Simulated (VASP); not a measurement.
Crystal: CuNi.

```
Cu Ni
1.0
     1.23899    0.71533    4.07152
    -1.23899    0.71533    4.07152
     0.00000   -1.43066    4.07152
Cu Ni
1 1
Direct
  0.00000 0.00000 0.00000
  0.50000 0.50000 0.50000
```

The cell comes from a database or a generator and needn't be the stable form of this composition.

```yaml
Program: VASP 6.6.1
Task: single point
Functional: PBE
Potentials_or_basis: VASP PAW PBE potentials, release 64 (Cu, Ni)
Cutoff: 520 eV
k_mesh: 12 × 12 × 12
Occupations: fermi-dirac, width 0.05 eV
Spin: collinear spin, ferromagnetic start
Starting_moments: "[0.6, 1.0] μB"
```

On this cell: pressure 8.7 GPa; largest force under 0.003 eV/Å; net moment 0.00 μB per cell; band gap on the k mesh none (metal or under the smearing width).

The same run follows on a disturbed copy (atoms moved at random, drawn with an rms of 0.05 Å):

```
CELL_PARAMETERS angstrom
1.23899 0.71533 4.07152
-1.23899 0.71533 4.07152
0.00000 -1.43066 4.07152
ATOMIC_POSITIONS crystal
Cu 0.02758 0.99461 0.99062
Ni 0.48081 0.51947 0.49737
```

Task: What does the disturbed cell give?

Result: The energy (extrapolated to zero smearing) moves by +14.7 meV/atom; pressure 9.4 GPa; largest force 0.686 eV/Å; net moment 0.00 μB per cell; band gap on the k mesh none (metal or under the smearing width).

Forces on the atoms (eV/Å):
```
Cu  -0.192 -0.051 -0.657
Ni   0.192  0.051  0.657
```

Stress tensor (GPa, compression positive):
```
 8.71 -0.39  0.31
-0.39  9.00 -0.16
 0.31 -0.16 10.49
```

Cost: of two timed runs behind this (PBE single point; inputs of 2 atoms), the shorter took 7 min of wall time and the longer 16 min, on one MPI rank of Intel Xeon Platinum 8488C (Sapphire Rapids). Launch command: `mpirun -np 1 vasp_std > vasp.out`. The hosts were shared with other jobs, which can slow a run.
